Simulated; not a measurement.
**Li2ZnCl4 — electric field gradients**

The cell is a structure deposited in the COD.

```yaml
crystal:
  lattice:
    - [0.00000, 5.17290, 5.17290]
    - [5.17290, 0.00000, 5.17290]
    - [5.17290, 5.17290, 0.00000]
  atoms:
    - { symbol: Li, position: [0.12500, 0.12500, 0.12500] }
    - { symbol: Li, position: [0.62500, 0.12500, 0.12500] }
    - { symbol: Li, position: [0.12500, 0.12500, 0.62500] }
    - { symbol: Li, position: [0.12500, 0.62500, 0.12500] }
    - { symbol: Zn, position: [0.75000, 0.75000, 0.75000] }
    - { symbol: Zn, position: [0.50000, 0.50000, 0.50000] }
    - { symbol: Cl, position: [0.87786, 0.87786, 0.87786] }
    - { symbol: Cl, position: [0.88358, 0.37214, 0.37214] }
    - { symbol: Cl, position: [0.87786, 0.87786, 0.36642] }
    - { symbol: Cl, position: [0.37214, 0.88358, 0.37214] }
    - { symbol: Cl, position: [0.36642, 0.87786, 0.87786] }
    - { symbol: Cl, position: [0.37214, 0.37214, 0.37214] }
    - { symbol: Cl, position: [0.87786, 0.36642, 0.87786] }
    - { symbol: Cl, position: [0.37214, 0.37214, 0.88358] }
```

Atom numbers follow the list; atoms alike are taken as one site, whose name carries the number of the first.

The numbers come from a DFT calculation (PBE, plane waves and PAW (field gradients read without the response of the frozen cores, which leaves them typically 4 to 6 % off), scalar-relativistic, 420 eV cutoff, Γ-centred 5×5×5 k-points, Fermi–Dirac smearing 0.02 eV).

C_Q = eQV_zz/h, which is 24.18 MHz for Q = 1 b and V_zz = 10²¹ V/m²; η = (V_xx − V_yy)/V_zz. Directions are in the Cartesian axes of the cell vectors above, for the atom listed; none is given where the gradient is under 0.02 or η is above 0.95.

| site | first atom | first shell | V_zz (10²¹ V/m²) | η | direction of V_zz (x, y, z) |
| --- | --- | --- | --- | --- | --- |
| Li | 1 | 6 Cl at 2.56 Å | 0.050 | 0.00 | 0.58 0.58 0.58 |
| Zn | 5 | 4 Cl at 2.29 Å | 0.00 | – | – |
| Cl | 7 | 1 Zn at 2.29 Å, 3 Li at 2.56 Å | 12.31 | 0.00 | 0.58 0.58 0.58 |

An axis of threefold or higher order runs through Li and Cl, so V_zz lies along it and η is zero. Zn sits on a cubic site, where every gradient vanishes.

The run behind this (14 atoms in its input) took 7.4 s on one thread of AMD EPYC 9R14 (Zen 4), with a peak memory of 0.59 GiB. The command was `dft run input.yaml --threads 1 --pin off --max-ram 3072MiB --backend cpu --events-out ev --progress --plain --runs-dir out`. The host was shared, and the program was a development build.
